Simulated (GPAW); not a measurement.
Write an ASE script for GPAW 26.7.0 that does the following.

- Task: band structure
- Functional: PBE
- Potentials or basis: GPAW PAW data sets (gpaw-data 1.2.1)
- Cutoff: 800 eV
- Basis: pw
- k mesh: 5 × 5 × 5
- Occupations: fermi-dirac, width 0.05 eV
- Spin: collinear spin, ferromagnetic start, spin-orbit coupling
- Starting moments: [0.0, 5.0] μB
- Maxiter: 150
- Band path: GXWKGLUWLK,UX
- Band points: 80
- spin axis theta (degrees): 0
- spin axis phi (degrees): 0
- Soc after scf: second variation

The system is SmBi.

```
Bi Sm
1.0
     0.00000    3.18100    3.18100
     3.18100    0.00000    3.18100
     3.18100    3.18100    0.00000
Bi Sm
1 1
Direct
  0.50000 0.50000 0.50000
  0.00000 0.00000 0.00000
```

These files were run (other wordings do the same):

run.py

```python
import numpy as np
from ase.dft.bandgap import bandgap
from ase.io import write
from ase.spacegroup import crystal
from ase.units import GPa
from gpaw import GPAW, PW
from gpaw.spinorbit import soc_eigenstates

# Bi 4b
# Sm 4a
atoms = crystal(['Bi', 'Sm'],
                basis=[[0.5, 0.0, 0.0],
                       [0.0, 0.0, 0.0]],
                spacegroup=225, setting=1,  # Fm-3m
                cellpar=[6.362, 6.362, 6.362, 90.0, 90.0, 90.0],
                primitive_cell=True)
atoms.set_initial_magnetic_moments([0.0, 5.0])

calc = GPAW(mode=PW(800),
            xc='PBE',
            kpts={'size': (5, 5, 5), 'gamma': True},
            occupations={'name': 'fermi-dirac', 'width': 0.05},
            nbands=30,
            convergence={'density': 1e-05, 'energy': 1e-05},
            maxiter=150,
            txt='gpaw.txt')
atoms.calc = calc
energy = atoms.get_potential_energy()
forces = atoms.get_forces()
stress = atoms.get_stress()
calc.write('gs.gpw')
write('result.traj', atoms)
print(f'Energy: {energy:.6f} eV')
print('Forces (eV/A):')
print(forces.round(4))
print('Stress (GPa):', (stress / GPa).round(3))
print('Moments:', calc.get_magnetic_moments().round(3))
print('Fermi level:', round(calc.get_fermi_level(), 4), 'eV')
print(f'Gap: {bandgap(calc)[0]:.4f} eV, direct: {bandgap(calc, direct=True)[0]:.4f} eV')

path = atoms.cell.bandpath('GXWKGLUWLK,UX', npoints=80, eps=1e-4)
bs_calc = calc.fixed_density(kpts=path, symmetry='off', nbands=46,
                             convergence={'bands': 'CBM+6.0', 'eigenstates': 1e-6}, txt='bands.txt')
bs = bs_calc.band_structure()
bs.write('bs.json')
print(f'Gap on the path: {bandgap(bs_calc)[0]:.4f} eV')

soc = soc_eigenstates(bs_calc, theta=0, phi=0)
np.savetxt('soc_bands.dat', soc.eigenvalues(), fmt='%.4f')
mesh = soc_eigenstates('gs.gpw', theta=0, phi=0)
np.savetxt('soc_mesh.dat', mesh.eigenvalues(), fmt='%.4f')
print('Fermi level with spin-orbit coupling:', round(mesh.fermi_level, 4), 'eV')
```

Potentials or basis: GPAW PAW data sets (gpaw-data 1.2.1), pw.

The run is started by

```console
$ OMP_NUM_THREADS=1 python run.py
```

It gave:

The pressure is 4.7 GPa, the band gap along the path is none (metal or under the smearing width) and the net moment is 5.52 μB per cell. The site moments are Bi -0.05; Sm +5.37 μB.

Caveat: one-centre terms of the f shell are cut off; the magnetic or orbital state may not be the lowest; spin-orbit coupling was added after a scalar SCF, so levels and gaps hold it while energy, forces, pressure and moments don't; this program's spin-orbit splittings come out too wide for heavy elements; without U or exact exchange the f levels are misplaced, which can close gaps and shift moments and volumes.

Wall time 9 min on 1 thread of Arm Neoverse N1, on a shared host, peak memory 0.83 GiB.
